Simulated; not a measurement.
A plane-wave DFT run (scalar-relativistic PAW potentials unless the input names others): input and command.

```yaml
crystal:
  lattice:
    - [4.1138392779, 0.0, 0.0]
    - [-2.0569196389, 3.5626893217, 0.0]
    - [0.0, 0.0, 6.6273878446]
  atoms:
    - { symbol: Li, position: [0.6666666667, 0.3333333333, 0.8770509989] }
    - { symbol: Li, position: [0.3333333333, 0.6666666667, 0.3770509989] }
    - { symbol: Br, position: [0.6666666667, 0.3333333333, 0.4979470011] }
    - { symbol: Br, position: [0.3333333333, 0.6666666667, 0.9979470011] }
basis:
  ecutwfc: "50 eV"
kpoints:
  mp_grid: { grid: [6, 6, 4] }
hamiltonian:
  xc: r2scan
scf:
  occupations: { method: gaussian, width: 0.02 }
  max_iter: 60
output:
  forces: true
  eigenvalues: true
  stress: true
```

```bash
dft run input.yaml --threads 1 --pin off --max-ram 2560MiB --backend cpu --events-out ev --progress --plain --runs-dir out
```

Abridged log:
```
Basis set: ecut = 50 eV, 85 PW (Γ), exchange–correlation on 40×40×64 points (64 copies of the dense FFT grid, shifted against one another)
Bands: 14, of which v1, the nominal top of the filled ones, is band 10 counted from 1 (9 counted from 0)
Symmetry: 12 space group operations
k-points: 21 of 144 (time reversal used)
SCF iter   1: F=—  HF=-5911.953730 eV  |F-HF|=—  |Δ(HF+E_count)|=         —  Δρ=1.49e-1  dr2=1.61e1  dr2_τ=2.11e0  ethr=1.77e-3  ⟨swp⟩=6.3  Hψ=1537  notcnv=0
SCF iter   2: F=—  HF=-5903.133833 eV  |F-HF|=—  |Δ(HF+E_count)|=    8.82e0  Δρ=7.86e-2  dr2=4.14e0  dr2_τ=2.39e-1  ethr=1.77e-3  ⟨swp⟩=2.9  Hψ=798  notcnv=0
SCF iter   3: F=—  HF=-5901.390214 eV  |F-HF|=—  |Δ(HF+E_count)|=    1.74e0  Δρ=5.40e-3  dr2=2.88e-2  dr2_τ=6.68e-4  ethr=1.77e-3  ⟨swp⟩=2.8  Hψ=624  notcnv=0
SCF iter   4: F=—  HF=-5901.383853 eV  |F-HF|=—  |Δ(HF+E_count)|=   6.36e-3  Δρ=8.12e-4  dr2=8.66e-4  dr2_τ=1.41e-5  ethr=1.44e-4  ⟨swp⟩=2.4  Hψ=604  notcnv=0
SCF iter   5: F=—  HF=-5901.383854 eV  |F-HF|=—  |Δ(HF+E_count)|=   1.36e-6  Δρ=1.04e-4  dr2=1.23e-5  dr2_τ=3.51e-7  ethr=4.33e-6  ⟨swp⟩=1.3  Hψ=328  notcnv=0
SCF iter   6: F=—  HF=-5901.383868 eV  |F-HF|=—  |Δ(HF+E_count)|=   1.40e-5  Δρ=1.71e-5  dr2=5.34e-7  dr2_τ=5.36e-9  ethr=6.13e-8  ⟨swp⟩=2.0  Hψ=413  notcnv=0
SCF iter   7: F=-5901.383868 eV  HF=-5901.383868 eV  |F-HF|=2.06e-8  |Δ(HF+E_count)|=   7.94e-9  Δρ=5.76e-6  dr2=7.07e-8  dr2_τ=3.97e-10  ethr=5.00e-10  ⟨swp⟩=5.0  Hψ=1336  notcnv=0
SCF 1 converged in 7 iterations: F = -5901.383868 eV  dr2 = 7.07e-8
SCF converged after 7 iterations
Free energy (F): -5901.383868 eV
Harris-Foulkes:  -5901.383868 eV  (|F-HF|=2.06e-8)
Internal energy: -5901.383868 eV  (E = F + TS)
E sigma→0 (E₀):  -5901.383868 eV
Fermi energy:    4.045306 eV
--- Forces (eV/Å), atoms counted from 1 ---
  atom   1  Li     0.00000000     0.00000000    -0.02163903
  atom   2  Li     0.00000000     0.00000000    -0.02163903
  atom   3  Br     0.00000000     0.00000000     0.03238089
  atom   4  Br     0.00000000     0.00000000     0.03238089
--- Stress (GPa, compression-positive) ---
       -7.896773       0.000000       0.000000
        0.000000      -7.896773       0.000000
        0.000000       0.000000      -4.818202
  P = ⅓ Tr σ = -6.8706 GPa (-68.706 kbar)
```

Problem. Find the fault.

Solution. The fault is a cutoff far too low (basis.ecutwfc: 500 → "50 eV", the first being the value of the sound run). Setting it back cures it. The log, from which this was withheld above, says: «Warning: basis.ecutwfc = 50 eV is below the records' recommended 500 eV, and the density's cutoff is lower with it unless basis.ecutrho_ratio is high enough to keep the records' density cutoff: compare with a run at a higher cutoff» The run converged all the same, with an energy at zero smearing 25.4 eV/atom above the reference's, pressure -6.87 GPa, largest force 0.032 eV/Å, gap on the mesh 6.75 eV, so convergence alone doesn't show that an input is right. A reference run on usual settings, whose relaxation ended at this geometry, converged, and the end of its own relaxation has pressure 0.68 GPa, largest force 0.001 eV/Å, gap on the mesh 5.73 eV (its cell was held, or driven to that pressure on purpose).

It took 0.79 s on 1 thread of Arm Neoverse V2, with other jobs on the host, peak memory 0.24 GiB.